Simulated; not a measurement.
**Reading a calculation: EuMg2Bi2**

**The experiment.** The Crystallography Open Database holds a measured cell of trigonal EuMg2Bi2 (space group P-3m1) at 173 K (2011, doi:10.1021/ic2016808): a, c = 4.772, 7.837 Å, 30.90 Å³/atom.

Level of theory: DFT, PBE, scalar-relativistic, collinear spin; plane waves to 420 eV with PAW datasets, Γ-centred 8×8×4 mesh, 0.05 eV Gaussian smearing; PAW files: the program's generated set soft_2.

The chain of runs began from a measured cell (COD), expanded in volume.

The relaxed structure (symmetry read at 0.01 Å). Symmetry: P-3m1, No. 164, trigonal system. The conventional cell has a = 4.836 Å, b = 4.836 Å, c = 7.846 Å, α = 90.00°, β = 90.00°, γ = 120.00°. Around Eu (site symmetry -3m) lie 6 Bi at 3.40 Å. Mg (site symmetry 3m) has 4 Bi at 2.96 to 3.00 Å as nearest neighbours. Around Bi (site symmetry 3m) lie 4 Mg at 2.96 to 3.00 Å and 3 Eu at 3.40 Å. (Neighbours are counted to 15 % beyond the shortest distance.)

**Question.** Should it be a metal or an insulator?

**Answer.** Formal charges Eu²⁺, Mg²⁺, Bi³⁻ leave Eu²⁺ with an open 4f⁷ shell. The run still finds no gap: within 0.1 eV of the Fermi level the projected states are 68 % Eu 4f, 16 % Bi 6p, 12 % Eu 5d.

**Question.** What moment should the f shell carry?

**Answer.** Hund's first rule gives Eu²⁺ with 7 f electrons 7 unpaired spins, a spin moment of 7 μB; the run has 6.90 μB on Eu (atomic spheres) and 6.95 f electrons on orthogonalised orbitals. The moment is close to the ion's, so in this run the shell is localised and nearly fully polarised.

**Question.** How ionic is it?

**Answer.** Bader charges against formal ones: Eu +1.25 (+2), Mg +1.41 (+2), Bi −2.04 (−3). The cations give up 68 % of the formal charge; Bader charges stay under formal ones because the anions' density reaches into the cations' basins.

**Question.** How stiff is it, in energy terms?

**Answer.** B0·V0 = 33.7 GPa × 31.77 Å³ = 6.68 eV/atom sets the scale: near the minimum ΔE ≈ ½ B0 V0 x², with x = V/V0 − 1, and a pressure of 0.3 GPa squeezes the volume by about 1 %. At the ends of the curve: x = −5.5 % predicts 10.0 meV/atom and the run gives 11.1; x = +10.0 % predicts 33.5 meV/atom and the run gives 28.3. Compression costs more and expansion less than the parabola says, since the crystal stiffens as it shrinks; B0′ measures that.

All results together:

- Volume: 31.78 Å³/atom
- Band gap: zero (metallic)
- Density of states at the Fermi level: about 0.04 states/(eV·atom) (so small a value isn't resolved on this mesh)
- Magnetic state: ferromagnetic
- Site spin moments: Eu 6.90 μB
- Spin moment of the cell: 6.99 μB
- Bader charges: Eu 1.25; Mg 1.41; Bi -2.04 e
- f electrons (orthogonalised atomic orbitals): Eu 6.95
- Formation energy from the elements (0 K, uncorrected): -0.58 eV/atom
- Bulk modulus (Birch–Murnaghan): 34 GPa
- Pressure derivative B0′: 4.3

**Comparison.** The computed cell (4.836, 7.846 Å, 31.78 Å³/atom) differs from the database's by +2.8 % in volume, about +0.9 % in length. The axes miss by +1.3 %, +0.1 %. PBE usually overestimates volumes by a few per cent. Spin–orbit coupling, left out, also moves the volume of such heavy elements' compounds.

Semilocal functionals without a Hubbard U often give a metal, as here, for f-electron compounds that are insulators. For elements this heavy, spin–orbit coupling would shift levels and gaps; it isn't included here. The run wasn't fully tested for a lower electronic state. Site moments are of spin, integrated over atomic spheres.

Time and hardware: 8 of the runs behind this (inputs of 5 atoms) took 35 to 62 s of wall time each (median 39 s), on 4 threads of Arm Neoverse V1. Launch command: `dft run input.yaml --threads 4 --pin off --max-ram 7168MiB --backend cpu --events-out ev --progress --plain --runs-dir out`. The hosts were shared, and the program was a development build.
